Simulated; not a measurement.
The system is Sn2Ir.

```xyz
3
Lattice="0.0000 3.1690 3.1690 3.1690 0.0000 3.1690 3.1690 3.1690 0.0000" Properties=species:S:1:pos:R:3 pbc="T T T"
Ir    0.0000    0.0000    0.0000
Sn    4.7535    4.7535    4.7535
Sn    1.5845    1.5845    1.5845
```

Below is the output of the program for this cell. Logs are shortened: lines on timing, memory, paths and dates and some standing lists are left out, and cuts for length are marked.

```text
Warning: RAYON_NUM_THREADS=2 ignored (pool sized by the plan → 2); use --threads N
Engine: dft, x86_64-unknown-linux-gnu
Pseudopotentials: kind: paw
Pseudopotential: Ir, paw, valence charge 17, recommended cutoff 420 eV (normal), Ir.paw
Pseudopotential: Sn, paw, valence charge 14, recommended cutoff 420 eV (normal), Sn.paw
Functional definition: PBE
  parameter kappa = 0.804
  parameter beta = 0.06672455060314922
  exchange = pbe_x(kappa = kappa, mu = beta*pi^2/3)
  correlation = pbe_c(beta = beta)
Crystal: 3 atoms, lattice volume = 63.650 Å³
Basis set: ecut = 420 eV, 1243 PW (Γ), exchange–correlation on 60×60×60 points (8 copies of the dense FFT grid, shifted against one another)
Bands: 27, of which v1, the nominal top of the filled ones, is band 23 counted from 1 (22 counted from 0)
Symmetry: 48 space group operations
Space group: Fm-3m (ITA 225), of the structure as read, at distance tolerance 4.0e-5 Å
k-points: 20 of 343
Non-local potential: Ir, projectors of the file, l = 0: 3, l = 1: 2, l = 2: 2, l = 3: 1
Non-local potential: Sn, projectors of the file, l = 0: 2, l = 1: 2, l = 2: 2, l = 3: 2
PAW form: soft (Blöchl's): semilocal exchange-correlation on the pseudo side does not see the compensation charge
PAW one-centre angular grid: Ir, 590 points (default); XC on 64 Gauss nodes
PAW one-centre angular grid: Sn, 590 points (default); XC on 64 Gauss nodes
Initial density: superposition of atomic densities (neutral atoms: chi_scale 0, normalization atom), corrected by the library's trained network
Initial wavefunctions: pseudopotential atomic-orbital guess
Functional: x = pbe(κ = 0.804, μ = 0.2195149727645171), c = pbe(β = 0.06672455060314922)
SCF iter   1: F=—  HF=-23984.499739 eV  |F-HF|=—  |Δ(HF+E_count)|=         —  Δρ=2.35e-3  dr2=4.08e-3  ethr=1.77e-3  ⟨swp⟩=6.5  Hψ=2352  notcnv=0
preconditioner: auto → LDOS  [insulator: Δε(μ)=0.154 eV  Ē_g=17.043 eV  σ=0.016 eV  W_gap=0.88  n_scr=14 (ndim 8)  ℏωp=28.3 eV  f_vac=0.036  D(μ)=1.27/eV (n_scr^D=8)  ε∞_Penn≈3.8  β→1.0]
SCF iter   2: F=—  HF=-23984.500222 eV  |F-HF|=—  |Δ(HF+E_count)|=   4.83e-4  Δρ=1.54e-3  dr2=1.78e-3  ethr=9.07e-6  ⟨swp⟩=2.4  Hψ=1134  notcnv=0  defer=14
SCF iter   3: F=—  HF=-23984.499919 eV  |F-HF|=—  |Δ(HF+E_count)|=   3.02e-4  Δρ=2.68e-4  dr2=5.72e-5  ethr=3.96e-6  ⟨swp⟩=2.1  Hψ=1030  notcnv=0  defer=14
SCF iter   4: F=—  HF=-23984.499926 eV  |F-HF|=—  |Δ(HF+E_count)|=   6.20e-6  Δρ=3.13e-5  dr2=6.86e-7  ethr=1.27e-7  ⟨swp⟩=2.0  Hψ=685  notcnv=0  defer=14
iter 5 did not close the SCF: its close was put off for the readings that it lacked (scf_convergence_deferred on its scf_iter line)
SCF iter   5: F=-23984.499926 eV  HF=-23984.499926 eV  |F-HF|=3.26e-8  |Δ(HF+E_count)|=   2.03e-7  Δρ=7.78e-6  dr2=3.96e-8  ethr=1.52e-9  ⟨swp⟩=2.0  Hψ=901  notcnv=0  defer=14
SCF iter   6: F=-23984.499926 eV  HF=-23984.499926 eV  |F-HF|=8.73e-11  |Δ(HF+E_count)|=   6.76e-9  Δρ=1.46e-6  dr2=9.33e-10  ethr=8.80e-11  ⟨swp⟩=4.6  Hψ=2268  notcnv=0
SCF 1 converged in 6 iterations: F = -23984.499926 eV  dr2 = 9.33e-10
  greatest PAW one-centre occupation: 1.000 electrons in one spin orbital (limit 2), on the Ir atom at site 0 (counted from 0), in its partial waves of l = 0
SCF converged after 6 iterations
Free energy (F): -23984.499926 eV
Harris-Foulkes:  -23984.499926 eV  (|F-HF|=8.73e-11)
Internal energy: -23984.499763 eV  (E = F + TS)
E sigma→0 (E₀):  -23984.499844 eV
Entropy (-TS):   -0.000163 eV (-0.054 meV/atom)
Fermi energy:    14.788507 eV
--- Per-component energies (eV) ---
  E_band       = -301.675835
  E_kinetic    = 1002.806476
  E_local      = -3255.645515  (includes V_loc(G=0)·N_el)
  E_nonlocal   = 10.668887
  E_hartree    = 1693.974009
  E_xc         = -1033.311480
  E_vxc        = -493.220047  (∫ρ·V_xc dr)
  E_paw        = -17503.625965  (= ΣΔE_a)
  E_vpaw       = -954.233050  (= ΣTr[D̂ρ^β])
  E_aug_tail   = 0.000063  (compensation charges beyond the density's cutoff)
  E_ewald      = -4899.366238
  E_smearing   = -0.000163  (= −TS)
  E_closure    = 0.000000  (closes the sum)
  Σ components = -23984.499926   (vs F -23984.499926, Δ=0.00e0)
--- Forces (eV/Å), atoms counted from 1 ---
  atom   1  Ir    -0.00000000     0.00000000    -0.00000000
  atom   2  Sn     0.00000000     0.00000000    -0.00000000
  atom   3  Sn    -0.00000000     0.00000000     0.00000000
  max |Σ_I F_I| component: 5.55e-17 eV/Å
--- Stress (GPa, compression-positive) ---
        5.171511       0.000000       0.000000
        0.000000       5.171511      -0.000000
        0.000000      -0.000000       5.171511
  P = ⅓ Tr σ = 5.1715 GPa (51.715 kbar)
--- Band table (eV; the first three rows and the last of 20) ---
  k-point 0: bands = ["-76.6929", "-33.6401", "-33.6401", "-33.6401", "-6.7400", "-6.7400", "-6.6216", "-6.6216", "-6.6216", "-6.4627", "-6.4627", "-6.4627", "-6.3284", "-6.3284", "3.2662", "10.4188", "10.4188", "10.4188", "12.6472", "12.6666", "12.6666", "18.4414", "18.4414", "18.4414", "18.7700", "18.7700", "18.7700"]
  k-point 1: bands = ["-76.6929", "-33.6404", "-33.6401", "-33.6401", "-6.7200", "-6.7200", "-6.6196", "-6.6135", "-6.6135", "-6.4700", "-6.4700", "-6.4674", "-6.3496", "-6.3496", "3.5188", "9.5768", "10.5452", "10.5452", "12.5787", "12.5787", "13.5873", "15.9493", "17.3285", "17.3285", "18.5720", "18.9954", "18.9954"]
  k-point 2: bands = ["-76.6929", "-33.6409", "-33.6401", "-33.6401", "-6.6638", "-6.6638", "-6.6063", "-6.5910", "-6.5910", "-6.4910", "-6.4910", "-6.4872", "-6.4081", "-6.4081", "4.2476", "8.2811", "10.8260", "10.8260", "12.4961", "12.4961", "13.3441", "15.3220", "15.9879", "15.9879", "17.8462", "19.0102", "19.0102"]
  k-point 19: bands = ["-76.6929", "-33.6411", "-33.6409", "-33.6403", "-6.6475", "-6.6364", "-6.6103", "-6.5793", "-6.5404", "-6.5339", "-6.5097", "-6.4864", "-6.4434", "-6.4218", "6.9390", "7.0298", "9.2751", "10.2394", "12.1006", "12.1096", "12.6296", "12.9841", "14.0064", "17.4849", "18.8584", "20.1822", "21.3746"]
```

Problem. Write the input and the command behind it.

Solution. Single point with PBE, no spin polarisation. The files as run (others can give the same):

input.yaml
```yaml
crystal:
  lattice:
    - [0.0, 3.169, 3.169]
    - [3.169, 0.0, 3.169]
    - [3.169, 3.169, 0.0]
  atoms:
    - { symbol: Ir, position: [0.0, 0.0, 0.0] }
    - { symbol: Sn, position: [0.75, 0.75, 0.75] }
    - { symbol: Sn, position: [0.25, 0.25, 0.25] }
hamiltonian:
  xc: pbe
  pseudopotentials: { kind: paw }
kpoints:
  mp_grid: { grid: [7, 7, 7] }
scf:
  occupations: { method: gaussian, width: 0.016 }
output:
  forces: true
  stress: true
  eigenvalues: true
```

Potentials or basis: built-in PAW.
Run with:
```sh
$ dft run input.yaml --threads 2 --pin off --max-ram 5632MiB --backend cpu --events-out ev --progress --plain --runs-dir out
```
